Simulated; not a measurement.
Space group P-31m (No. 162). a = 5.952 Å, b = 5.952 Å, c = 5.887 Å, α = 90.00°, β = 90.00°, γ = 120.00°
| atom | site | symmetry | x | y | z |
| --- | --- | --- | --- | --- | --- |
| Ti | 2c | 3.2 | 0.6667 | 0.3333 | 0.0000 |
| Cl | 6k | ..m | 0.6585 | 0.6585 | 0.7615 |

Equation of state of this TiCl3 structure (not necessarily the ground state), with shape and atoms relaxed at each volume where symmetry leaves them free. It has no gap at any of these volumes. Level of theory: DFT PBE+D3(BJ), scalar-relativistic, plane waves, PAW.

Settings: cutoff 420 eV, Γ-centred mesh 6×6×6 on the computed 8-atom cell, Gaussian smearing of 0.10 eV; collinear spin.

```json
{"V (Å³/atom)": "19.868", "E − E(largest V) (meV/atom)": "19.04", "P (GPa)": "3.91"}
{"V (Å³/atom)": "20.546", "E − E(largest V) (meV/atom)": "5.58", "P (GPa)": "2.52"}
{"V (Å³/atom)": "21.223", "E − E(largest V) (meV/atom)": "-2.72", "P (GPa)": "1.45"}
{"V (Å³/atom)": "21.900", "E − E(largest V) (meV/atom)": "-7.04", "P (GPa)": "0.62"}
{"V (Å³/atom)": "22.578", "E − E(largest V) (meV/atom)": "-8.34", "P (GPa)": "0.01"}
{"V (Å³/atom)": "23.255", "E − E(largest V) (meV/atom)": "-7.42", "P (GPa)": "-0.45"}
{"V (Å³/atom)": "23.932", "E − E(largest V) (meV/atom)": "-4.91", "P (GPa)": "-0.76"}
{"V (Å³/atom)": "24.836", "E − E(largest V) (meV/atom)": "0.00", "P (GPa)": "-1.00"}
```

Problem. Fit a third-order Birch–Murnaghan equation to E(V).

Solution. V0 = 22.61 Å³/atom, B0 = 17 GPa, B0' = 9.6. B0' is unusual or poorly fixed by this range.

Cost: 8 runs of about 33 core-minutes in all, on Intel Xeon Processor @ 2.70GHz (shared hosts).